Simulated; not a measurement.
Structure search for TiAs

Computed with an electronic-structure code, DFT PBE+D3(BJ), scalar-relativistic, plane waves, PAW. Settings: cutoff 420 eV, Γ-centred meshes spaced at most about 0.3 Å⁻¹, and about 0.25 Å⁻¹ or finer for metals (2π included), Gaussian smearing. No spin polarisation.

The zero of energy is the elements' standard structures at the same level; no fitted shifts are applied.

These are static total energies at zero pressure. The comparison covers the computed candidates alone.

Invented guesses and database cells were relaxed alike, and ends that match in structure were merged. ΔE counts from the first row. Coordination counts As atoms around Ti (those within 1.25 times the shortest such distance or 1.15 times the sum of covalent radii; a plus sign parts nearer from farther groups). The ends were matched against large subsets of the Crystallography Open Database and the Materials Project, so a missing match doesn't prove that a structure is unreported.

| # | reached from | type and space group | atoms | Å³/atom | coordination | ΔE (meV/atom) | gap on mesh (eV) | in databases |
| --- | --- | --- | --- | --- | --- | --- | --- | --- |
| 1 | a Materials Project cell | P6_3/mmc (No. 194) | 8 | 16.7 | Ti 6 | 0 | 0.00 | Materials Project, matches COD |
| 2 | sheets of the NaI type stacked in turn | Cmmm (No. 65) | 2 | 15.7 | Ti 4+4 | 297 | 0.00 | no match |
| 3 | sheets of the NaI type stacked in turn | P4/mmm (No. 123) | 2 | 18.1 | Ti 4 | 740 | 0.00 | no match |

The lowest: Space group P6_3/mmc (No. 194), hexagonal, a = 3.591 Å, c = 11.955 Å. Ti has 6 As at 2.50–2.61 Å; around As on a site of symmetry -3m lie 6 Ti at 2.50 Å; around As on a site of symmetry -6m2 lie 6 Ti at 2.61 Å. Its energy over the elements is −0.98 eV/atom. It is a structure that the Crystallography Open Database (COD) lists.

```
CELL_PARAMETERS angstrom
3.59085 0.00000 0.00000
-1.79543 3.10977 0.00000
0.00000 0.00000 11.95501
ATOMIC_POSITIONS crystal
Ti 0.33333 0.66667 0.11735
Ti 0.66667 0.33333 0.61735
Ti 0.66667 0.33333 0.88265
Ti 0.33333 0.66667 0.38265
As 0.00000 0.00000 0.00000
As 0.00000 0.00000 0.50000
As 0.33333 0.66667 0.75000
As 0.66667 0.33333 0.25000
```

The second: Space group Cmmm (No. 65), orthorhombic, a = 3.654 Å, b = 4.856 Å, c = 3.542 Å. Ti has 4 As at 2.54 Å and 4 As at 3.01 Å; As has 4 Ti at 2.54 Å and 4 Ti at 3.01 Å. Counting As atoms around Ti, the first has Ti 6 and the second has Ti 4+4. Cells relaxed within their symmetry can be saddle points. Some types were kept out of the candidates beforehand, so the set may lack a known form.
